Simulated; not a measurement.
# Stress against strain in MgI$_{2}$

```yaml
crystal:
  lattice:
    - [4.15370, 0.00000, 0.00000]
    - [-2.07685, 3.59721, 0.00000]
    - [0.00000, 0.00000, 6.86200]
  atoms:
    - { symbol: Mg, position: [0.00000, 0.00000, 0.00000] }
    - { symbol: I, position: [0.33333, 0.66667, 0.75763] }
    - { symbol: I, position: [0.66667, 0.33333, 0.24237] }
```

Atoms are numbered in the order listed.

Structure: COD 2013551, as refined from experiment and not relaxed.

Spin–orbit coupling is left out, though it moves levels of the heavy atoms by tenths of an eV or more.

These are results of DFT, PBEsol, all-electron LAPW, scalar-relativistic, not measurements.

Settings: a Γ-centred 7×7×4 k mesh, Fermi–Dirac smearing of 0.03 eV, basis error target 1 meV/atom, no spin polarisation.

The strain is applied along the Cartesian axes of the cell as listed (the other components stay zero). Fractional coordinates are held (clamped ions).

σ is the change of stress from the unstrained cell, whose pressure is -0.19 GPa (positive in compression); in σ tension is positive, so slopes are stress–strain coefficients at that pressure.

Only quantities that a quadratic follows smoothly over the whole series are listed; rougher ones are left out.

| εzz | σzz (GPa) | σxx (GPa) |
| --- | --- | --- |
| -0.0200 | -0.98 | -0.43 |
| -0.0100 | -0.48 | -0.20 |
| 0.0000 | 0.00 | 0.00 |
| 0.0200 | 0.90 | 0.36 |

Task: Fit the series and read off the stiffness at zero strain.

Result: Least-squares fits y = p0 + p1 x + p2 x² to the rows give σzz (GPa): p1 = 47, p2 = -100; σxx (GPa): p1 = 19.7, p2 = -93. So C33 = 47 GPa and C13 = 20 GPa, for these axes.

Task: One run, at εzz = 0.0100, is withheld. Predict its row.

Result: The fits give 0.46, 0.19; the run gave 0.46, 0.19.

Cost: 5 timed runs behind this (inputs of 3 atoms) took 11 to 17 s of wall time each (median 17 s), on one thread of AMD EPYC 9R45 (Zen 5) or Arm Neoverse V2. Launch command: `dft run input.yaml --threads 1 --pin off --max-ram 4096MiB --backend cpu --events-out ev --progress --plain --runs-dir out`. The hosts were shared with other jobs. The program was a development build.
